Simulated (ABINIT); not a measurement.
# Li2O (Fm-3m) in ABINIT: a series of runs

One crystal, Li2O, is run at these levels: PBE, LDA; tasks: band structure.

Program: ABINIT 10.8.3 (patched build). These are calculated values, not measurements. Logs are shortened: lines on timing, memory, paths and dates and some standing lists are left out, and cuts for length are marked. The log counts tension as positive stress, the text compression.

### 1 Starting point

The structure is cubic, space group Fm-3m (No. 225). Conventional cell: a = 4.654 Å, b = 4.654 Å, c = 4.654 Å, α = 90.00°, β = 90.00°, γ = 90.00°. O (site symmetry m-3m) is surrounded by 8 Li at 2.02 Å. Li (site symmetry -43m) is surrounded by 4 O at 2.02 Å.

The cell comes from a database or a generator and needn't be the stable form of this composition.

### 2 Band structure, PBE

The input, run.abi:

```
ndtset 2

pp_dirpath "./"
pseudos "O.GGA_PBE-JTH.xml, Li.GGA_PBE-JTH.xml"

acell 6.2184632232 6.2184632232 6.2184632232
rprim
     0.0000000000     0.7071067812     0.7071067812
     0.7071067812     0.0000000000     0.7071067812
     0.7071067812     0.7071067812     0.0000000000
ntypat 2
znucl 8 3
natom 3
typat 1 2 2
xred
     0.0000000000     0.0000000000     0.0000000000
     0.2500000000     0.2500000000     0.2500000000
     0.7500000000     0.7500000000     0.7500000000

ecut 23.0
pawecutdg 45.0
pawxcdev 0

ixc 11

occopt 3
tsmear 0.05 eV

nstep 100

iomode 3
prtwf 0
prteig 0
prtebands 0
enunit 1
prtden1 1

kptopt1 1
ngkpt1 10 10 10
nshiftk1 1
shiftk1 0.0 0.0 0.0
nband1 10
tolvrs1 1.0e-9

iscf2 -2
getden2 1
nband2 16
nbdbuf2 4
tolwfr2 1.0e-11
kptopt2 -9
ndivsm2 6
prteig2 1
kptbounds2
     0.0000000000     0.0000000000     0.0000000000
     0.5000000000     0.0000000000     0.5000000000
     0.5000000000     0.2500000000     0.7500000000
     0.3750000000     0.3750000000     0.7500000000
     0.0000000000     0.0000000000     0.0000000000
     0.5000000000     0.5000000000     0.5000000000
     0.6250000000     0.2500000000     0.6250000000
     0.5000000000     0.2500000000     0.7500000000
     0.5000000000     0.5000000000     0.5000000000
     0.3750000000     0.3750000000     0.7500000000
```

Potentials or basis: JTH PAW PBE v2.0.

Command:

```sh
abinit run.abi > log 2>&1
```

run.abo:

```text
.Version 10.8.3 of ABINIT
 DATASET    1 : space group Fm -3 m (#225); Bravais cF (face-center cubic)
================================================================================
 Values of the parameters that define the memory need for DATASET  1.
     intxc =       0    ionmov =       0      iscf =      17    lmnmax =       9
     lnmax =       5     mgfft =      30  mpssoang =       2    mqgrid =    3001
     natom =       3  nloc_mem =       2    nspden =       1   nspinor =       1
    nsppol =       1      nsym =      48    n1xccc =       1    ntypat =       2
    occopt =       3   xclevel =       2
       mpw =         914          nfft =       27000          nkpt =          47
 PAW method is used; the additional fine FFT grid is defined by:
   mgfftf=        40    nfftf =     64000
================================================================================
================================================================================

 DATASET    2 : space group Fm -3 m (#225); Bravais cF (face-center cubic)
================================================================================
 Values of the parameters that define the memory need for DATASET  2.
     intxc =       0    ionmov =       0      iscf =      -2    lmnmax =       9
     lnmax =       5     mgfft =      30  mpssoang =       2    mqgrid =    3001
     natom =       3  nloc_mem =       2    nspden =       1   nspinor =       1
    nsppol =       1      nsym =      48    n1xccc =       1    ntypat =       2
    occopt =       3   xclevel =       2
       mpw =         918          nfft =       27000          nkpt =         103
 PAW method is used; the additional fine FFT grid is defined by:
   mgfftf=        40    nfftf =     64000
================================================================================
================================================================================

--------------------------------------------------------------------------------
------------- Echo of variables that govern the present computation ------------
--------------------------------------------------------------------------------
 -outvars: echo values of preprocessed input variables --------
            acell      6.2184632232E+00  6.2184632232E+00  6.2184632232E+00 Bohr
              amu      1.59994000E+01  6.94100000E+00
             ecut      2.30000000E+01 Hartree
           enunit           1
           getden1          0
           getden2          1
             iscf1         17
             iscf2         -2
                       outvar_i_n : Printing only first  50 k-points.
              ixc          11
           jdtset        1    2
                       outvar_i_n : Printing only first  50 k-points.
           kptopt1          1
           kptopt2         -9
         kptrlatt       10    0    0      0   10    0      0    0   10
          kptrlen1     6.21846322E+01
          kptrlen2     3.00000000E+01
            natom           3
            nband1         10
            nband2         16
           nbdbuf1          0
           nbdbuf2          4
           ndtset           2
           ndivsm1          0
           ndivsm2          6
            ngfft          30      30      30
          ngfftdg          40      40      40
             nkpt1         47
             nkpt2        103
            nstep         100
             nsym          48
           ntypat           2
           occopt           3
        pawecutdg      4.50000000E+01 Hartree
         pawxcdev           0
        prtebands           0
           prteig1          0
           prteig2          1
            prtwf           0
            rprim      0.0000000000E+00  7.0710678120E-01  7.0710678120E-01
                       7.0710678120E-01  0.0000000000E+00  7.0710678120E-01
                       7.0710678120E-01  7.0710678120E-01  0.0000000000E+00
           shiftk1     0.00000000E+00  0.00000000E+00  0.00000000E+00
           shiftk2     5.00000000E-01  5.00000000E-01  5.00000000E-01
          spgroup         225
           tolvrs1     1.00000000E-09
           tolvrs2     0.00000000E+00
           tolwfr1     0.00000000E+00
           tolwfr2     1.00000000E-11
           tsmear      1.83746611E-03 Hartree
            typat      1  2  2
           useylm           1
                       outvars : Printing only first  50 k-points.
[... 279 lines left out ...]
 -1.5731E+00 -1.5618E+00 -5.5944E-01  6.2978E-03  6.7797E-03  6.7797E-03
  1.9525E-01  4.4034E-01  4.4034E-01  4.4096E-01  6.8325E-01  6.9999E-01
[... 593 lines left out ...]
  2.6539E-01  4.0550E-01  4.8438E-01  5.1467E-01  6.2664E-01  6.8389E-01
  8.2724E-01  8.9851E-01  9.4599E-01  9.7637E-01
 Non-SCF case, kpt  102 (  0.38750  0.38750  0.72500), residuals and eigenvalues=
  9.27E-12  5.37E-12  2.48E-12  2.99E-12  1.70E-12  3.49E-12  6.61E-12  2.77E-12
  4.17E-12  3.67E-12  3.66E-12  6.25E-12  1.38E-10  9.24E-08  4.70E-07  4.02E-05
 -1.5675E+00 -1.5663E+00 -5.4974E-01 -6.8678E-02 -4.5850E-02 -2.9633E-02
  2.5487E-01  4.1550E-01  4.8746E-01  5.2001E-01  6.2135E-01  6.9793E-01
  8.1920E-01  8.9342E-01  9.5215E-01  9.8263E-01
 Non-SCF case, kpt  103 (  0.37500  0.37500  0.75000), residuals and eigenvalues=
  5.14E-12  7.29E-12  8.53E-13  9.98E-13  1.14E-12  8.27E-13  2.05E-12  3.73E-12
  5.72E-13  3.40E-12  3.73E-12  8.05E-13  9.61E-10  6.70E-08  1.22E-05  8.29E-05
 -1.5676E+00 -1.5661E+00 -5.4966E-01 -6.5367E-02 -4.7793E-02 -3.1846E-02
  2.4537E-01  4.2544E-01  4.8910E-01  5.2357E-01  6.1498E-01  7.1432E-01
  8.0953E-01  8.8769E-01  9.5912E-01  9.8778E-01

--- !ResultsGS
iteration_state: {dtset: 2, }
comment   : Summary of ground state results
lattice_vectors:
- [  0.0000000,   4.3971175,   4.3971175, ]
- [  4.3971175,   0.0000000,   4.3971175, ]
- [  4.3971175,   4.3971175,   0.0000000, ]
lattice_lengths: [   6.21846,    6.21846,    6.21846, ]
lattice_angles: [ 60.000,  60.000,  60.000, ] # degrees, (23, 13, 12)
lattice_volume:   1.7003339E+02
convergence: {deltae:  0.000E+00, res2:  0.000E+00, residm:  9.988E-12, diffor:  0.000E+00, }
etotal    :  -3.13176947E+01
entropy   :   0.00000000E+00
fermie    :   1.06809903E-01
cartesian_stress_tensor: null
pressure_GPa: null
xred      :
- [  0.0000E+00,   0.0000E+00,   0.0000E+00,  O]
- [  2.5000E-01,   2.5000E-01,   2.5000E-01, Li]
- [  7.5000E-01,   7.5000E-01,   7.5000E-01, Li]
cartesian_forces: null
force_length_stats: {min: null, max: null, mean: null, }
...

 Integrated electronic density in atomic spheres:
 ------------------------------------------------
 Atom  Sphere_radius  Integrated_density
    1        1.41465          4.52721284
    2        1.60265          2.13051713
    3        1.60265          2.13051713

================================================================================

 ----iterations are completed or convergence reached----

 Mean square residual over all n,k,spin=   39.355E-13; max=  99.881E-13
 reduced coordinates (array xred) for    3 atoms
       0.000000000000      0.000000000000      0.000000000000
       0.250000000000      0.250000000000      0.250000000000
       0.750000000000      0.750000000000      0.750000000000

 cartesian coordinates (angstrom) at end:
    1      0.00000000000000     0.00000000000000     0.00000000000000
    2      1.16342719018483     1.16342719018483     1.16342719018483
    3      3.49028157055450     3.49028157055450     3.49028157055450
 length scales=  6.218463223200  6.218463223200  6.218463223200 bohr
              =  3.290669022323  3.290669022323  3.290669022323 angstroms
 Eigenvalues (   eV  ) for nkpt= 103  k points:
 kpt#   1, nband= 16, wtk=  1.00000, kpt=  0.0000  0.0000  0.0000 (reduced coord)
 -42.80767  -42.49807  -15.22527    0.19777    0.19777    0.19777    5.27942   11.97490
  11.97490   11.97490   18.98961   18.98961   18.98961   21.41226   21.41226   27.51392
 kpt#   2, nband= 16, wtk=  1.00000, kpt=  0.0294  0.0000  0.0294 (reduced coord)
 -42.80665  -42.49923  -15.22304    0.17137    0.18449    0.18449    5.31312   11.98221
  11.98221   11.99918   18.59213   19.04775   19.04775   21.43616   21.81632   27.15417
 kpt#   3, nband= 16, wtk=  1.00000, kpt=  0.0588  0.0000  0.0588 (reduced coord)
 -42.80363  -42.50147  -15.21641    0.09599    0.14532    0.14532    5.40897   12.00461
  12.00461   12.07171   17.79909   19.22034   19.22034   21.50787   22.58819   26.93134
 kpt#   4, nband= 16, wtk=  1.00000, kpt=  0.0882  0.0000  0.0882 (reduced coord)
 -42.79830  -42.50550  -15.20561   -0.01922    0.08220    0.08220    5.55258   12.04316
  12.04316   12.19140   16.94783   19.50202   19.50202   21.62736   23.25033   27.02739
 kpt#   5, nband= 16, wtk=  1.00000, kpt=  0.1176  0.0000  0.1176 (reduced coord)
 -42.79165  -42.51038  -15.19098   -0.16213   -0.00180   -0.00180    5.72269   12.09925
  12.09925   12.35642   16.14133   19.88414   19.88414   21.79466   23.52899   27.41056
 kpt#   6, nband= 16, wtk=  1.00000, kpt=  0.1471  0.0000  0.1471 (reduced coord)
 -42.78328  -42.51636  -15.17304   -0.32049   -0.10284   -0.10284    5.89481   12.17392
[... 278 lines left out ...]
 -42.64359  -42.63394  -14.97736   -2.19795   -0.86027   -0.56855    7.84613   10.52658
  12.89979   13.56206   17.29133   18.08205   22.76808   24.60513   25.52123   26.16447
 kpt# 100, nband= 16, wtk=  1.00000, kpt=  0.4125  0.4125  0.6750 (reduced coord)
 -42.64591  -42.63030  -14.97008   -2.09084   -1.01089   -0.65347    7.52792   10.77134
  13.05712   13.80798   17.17637   18.30509   22.67108   24.54685   25.61021   26.37340
 kpt# 101, nband= 16, wtk=  1.00000, kpt=  0.4000  0.4000  0.7000 (reduced coord)
 -42.64881  -42.62616  -14.96380   -1.97808   -1.14476   -0.73413    7.22166   11.03430
  13.18074   14.00477   17.05176   18.60949   22.51028   24.44963   25.74162   26.56850
 kpt# 102, nband= 16, wtk=  1.00000, kpt=  0.3875  0.3875  0.7250 (reduced coord)
 -42.65291  -42.62145  -14.95925   -1.86882   -1.24764   -0.80637    6.93541   11.30638
  13.26455   14.15007   16.90773   18.99153   22.29162   24.31127   25.90930   26.73861
 kpt# 103, nband= 16, wtk=  1.00000, kpt=  0.3750  0.3750  0.7500 (reduced coord)
 -42.65769  -42.61590  -14.95704   -1.77873   -1.30053   -0.86656    6.67682   11.57679
  13.30901   14.24719   16.73439   19.43755   22.02830   24.15538   26.09897   26.87882

== END DATASET(S) ==============================================================
================================================================================

 -outvars: echo values of variables after computation  --------
            acell      6.2184632232E+00  6.2184632232E+00  6.2184632232E+00 Bohr
           etotal1    -3.1317694666E+01
            fcart1    -2.3920546517E-31 -2.3920546517E-31  2.3920546517E-31
                      -9.5682186069E-31 -4.7841093034E-31  1.4352327910E-30
                       1.1960273259E-30  7.1761639551E-31 -1.6744382562E-30
            rprim      0.0000000000E+00  7.0710678120E-01  7.0710678120E-01
                       7.0710678120E-01  0.0000000000E+00  7.0710678120E-01
                       7.0710678120E-01  7.0710678120E-01  0.0000000000E+00
           strten1     5.6373281499E-05  5.6373281499E-05  5.6373281499E-05
                       0.0000000000E+00  0.0000000000E+00  0.0000000000E+00
           xangst      0.0000000000E+00  0.0000000000E+00  0.0000000000E+00
                       1.1634271902E+00  1.1634271902E+00  1.1634271902E+00
                       3.4902815706E+00  3.4902815706E+00  3.4902815706E+00
             xred      0.0000000000E+00  0.0000000000E+00  0.0000000000E+00
                       2.5000000000E-01  2.5000000000E-01  2.5000000000E-01
                       7.5000000000E-01  7.5000000000E-01  7.5000000000E-01
 Calculation completed.
```

Run time: 32 s. Hardware: 1 thread of Arm Neoverse V2, shared host; peak memory 0.12 GiB.

What came out:

```
Free energy                                           : -852.1979 eV
Pressure                                              : -1.7 GPa
Band gap on the k mesh                                : 4.93 eV, indirect (least direct gap 5.08 eV)
Band gap along the path                               : 4.93 eV, indirect (least direct gap 5.08 eV)
Valence electrons inside the program's atomic spheres : O 4.53; Li 2.13
```

Levels at the corners of the path, in eV from the valence-band top:
```
point  band 4  band 5  band 6  band 7  band 8  band 9
    Γ    0.00    0.00    0.00    5.08   11.78   11.78
    X   -1.59   -1.35   -1.35    4.93   13.32   13.32
    W   -1.78   -1.47   -1.47    7.10   10.24   13.85
    K   -1.98   -1.50   -1.06    6.48   11.38   13.11
    Γ    0.00    0.00    0.00    5.08   11.78   11.78
    L   -2.73   -0.44   -0.44    9.07    9.56   11.94
    U   -1.98   -1.50   -1.06    6.48   11.38   13.11
    W   -1.78   -1.47   -1.47    7.10   10.24   13.85
    L   -2.73   -0.44   -0.44    9.07    9.56   11.94
    K   -1.98   -1.50   -1.06    6.48   11.38   13.11
```

(Continued in part 2 of 2.)
